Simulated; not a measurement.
Crystal: CaC2.

```
CELL_PARAMETERS angstrom
1.94440 1.12260 3.95387
-1.94440 1.12260 3.95387
0.00000 -2.24520 3.95387
ATOMIC_POSITIONS crystal
Ca 0.00000 0.00000 0.00000
C 0.44709 0.44709 0.44709
C 0.55292 0.55292 0.55292
```

The cell comes from a database or a generator and needn't be the stable form of this composition.

Base run:

| Item | Value |
| --- | --- |
| Program | unnamed code |
| Functional | LDA |
| Potentials or basis | built-in PAW |
| Cutoff | 420 eV |
| Density cutoff | 1680 eV |
| k mesh | 5 × 5 × 5 |
| Occupations | fermi-dirac, width 0.05 eV |
| Spin | no spin polarisation |

Its results: band gap on the k mesh 2.90 eV, indirect (least direct gap 3.79 eV); largest force 0.391 eV/Å.

**Question.** After a change of settings the same cell gave: band gap on the k mesh 5.21 eV, indirect (least direct gap 5.89 eV); largest force 1.064 eV/Å. Which change was it?
A. functional from LDA to PBE0
B. functional from LDA to r2SCAN; cutoff from 420 eV to 500 eV; density cutoff from 1680 eV to 2000 eV
C. functional from LDA to HSE06
D. functional from LDA to PBEsol

**Answer.** A.

PBE0 gives the wider gap, since exact exchange removes part of the self-interaction.

Caveats: odd divisions of the mesh miss points on the zone boundary, where band edges often lie, so the gap on the mesh can be too wide; the PAW data sets come from PBE, with cores solved anew for the run's functional, which leaves a small shift of forces and pressure; the density of states is complete only up to the lowest level of the last band computed; forces of over 1 eV/Å show positions far from the minimum, so gaps and moduli don't describe the material at rest (some runs).

Not every run made on this cell is shown here.

Run times: 6 timed runs behind this (inputs of 3 atoms) took 1.9 to 28 s of wall time each (median 12 s), on 2 threads of Arm Neoverse V1. Launch command: `dft run input.yaml --threads 2 --pin off --max-ram 5632MiB --backend cpu --events-out ev --progress --plain --runs-dir out`. The hosts were shared, and the program was a development build.
